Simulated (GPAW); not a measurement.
Input of a GPAW 26.7.0 run:

run.py

```python
import numpy as np
from ase import Atoms
from ase.dft.bandgap import bandgap
from ase.io import write
from ase.units import GPa
from gpaw import GPAW, PW, setup_paths
from gpaw.spinorbit import soc_eigenstates

setup_paths.insert(0, '.')

atoms = Atoms(['Rh', 'Nb'],
              cell=[[2.842, 0.0, 0.0],
                    [0.0, 2.842, 0.0],
                    [0.0, 0.0, 3.809]],
              scaled_positions=[[0.5, 0.5, 0.5],
                                [0.0, 0.0, 0.0]],
              pbc=True)

calc = GPAW(mode=PW(600),
            xc='PBEsol',
            kpts={'size': (9, 9, 7), 'gamma': True},
            occupations={'name': 'fermi-dirac', 'width': 0.05},
            nbands=27,
            convergence={'density': 1e-05, 'energy': 1e-05},
            maxiter=150,
            txt='gpaw.txt')
atoms.calc = calc
energy = atoms.get_potential_energy()
forces = atoms.get_forces()
stress = atoms.get_stress()
calc.write('gs.gpw')
write('result.traj', atoms)
print(f'Energy: {energy:.6f} eV')
print('Forces (eV/A):')
print(forces.round(4))
print('Stress (GPa):', (stress / GPa).round(3))
print('Fermi level:', round(calc.get_fermi_level(), 4), 'eV')
print(f'Gap: {bandgap(calc)[0]:.4f} eV, direct: {bandgap(calc, direct=True)[0]:.4f} eV')

path = atoms.cell.bandpath('GXMGZRAZ,XR,MA', npoints=80, eps=1e-4)
bs_calc = calc.fixed_density(kpts=path, symmetry='off', nbands=39,
                             convergence={'bands': 'CBM+6.0', 'eigenstates': 1e-6}, txt='bands.txt')
bs = bs_calc.band_structure()
bs.write('bs.json')
print(f'Gap on the path: {bandgap(bs_calc)[0]:.4f} eV')

soc = soc_eigenstates(bs_calc, theta=90, phi=45)
np.savetxt('soc_bands.dat', soc.eigenvalues(), fmt='%.4f')
mesh = soc_eigenstates('gs.gpw', theta=90, phi=45)
np.savetxt('soc_mesh.dat', mesh.eigenvalues(), fmt='%.4f')
print('Fermi level with spin-orbit coupling:', round(mesh.fermi_level, 4), 'eV')
```

Potentials or basis: PAW data sets generated in the run's folder for this functional, pw.

Launch:

```console
$ gpaw-setup -f PBEsol Nb Rh
$ OMP_NUM_THREADS=1 python run.py
```

**Question.** Estimate the pressure.

**Answer.** -0.8 GPa.

**Question.** What does it give for the band gap along the path?

**Answer.** None (metal or under the smearing width).

Levels at the corners of the path, in eV from the Fermi level:
| point | band 25 | band 26 | band 27 | band 28 | band 29 | band 30 | band 31 | band 32 |
| --- | --- | --- | --- | --- | --- | --- | --- | --- |
| Γ | -0.96 | -0.96 | -0.62 | -0.62 | 1.21 | 1.21 | 4.11 | 4.11 |
| X | -1.58 | -1.58 | -1.46 | -1.46 | -1.26 | -1.26 | 1.23 | 1.23 |
| M | 1.39 | 1.39 | 3.31 | 3.31 | 3.40 | 3.40 | 3.71 | 3.71 |
| Γ | -0.96 | -0.96 | -0.62 | -0.62 | 1.21 | 1.21 | 4.11 | 4.11 |
| Z | -1.43 | -1.43 | -1.34 | -1.34 | -0.48 | -0.48 | 1.27 | 1.27 |
| R | -0.41 | -0.41 | 1.02 | 1.02 | 1.07 | 1.07 | 1.61 | 1.61 |
| A | -1.85 | -1.85 | -1.29 | -1.29 | 0.55 | 0.55 | 2.74 | 2.74 |
| Z | -1.43 | -1.43 | -1.34 | -1.34 | -0.48 | -0.48 | 1.27 | 1.27 |
| X | -1.58 | -1.58 | -1.46 | -1.46 | -1.26 | -1.26 | 1.23 | 1.23 |
| R | -0.41 | -0.41 | 1.02 | 1.02 | 1.07 | 1.07 | 1.61 | 1.61 |
| M | 1.39 | 1.39 | 3.31 | 3.31 | 3.40 | 3.40 | 3.71 | 3.71 |
| A | -1.85 | -1.85 | -1.29 | -1.29 | 0.55 | 0.55 | 2.74 | 2.74 |

Caveat: spin-orbit coupling was added after a scalar SCF, so levels and gaps hold it while energy, forces, pressure and moments don't; this program's spin-orbit splittings come out too wide for heavy elements.

Run time: the PBEsol band structure behind this (2 atoms in its input) took 65 s of wall time on one thread of Arm Neoverse V2. The host was shared with other jobs, which can slow a run.
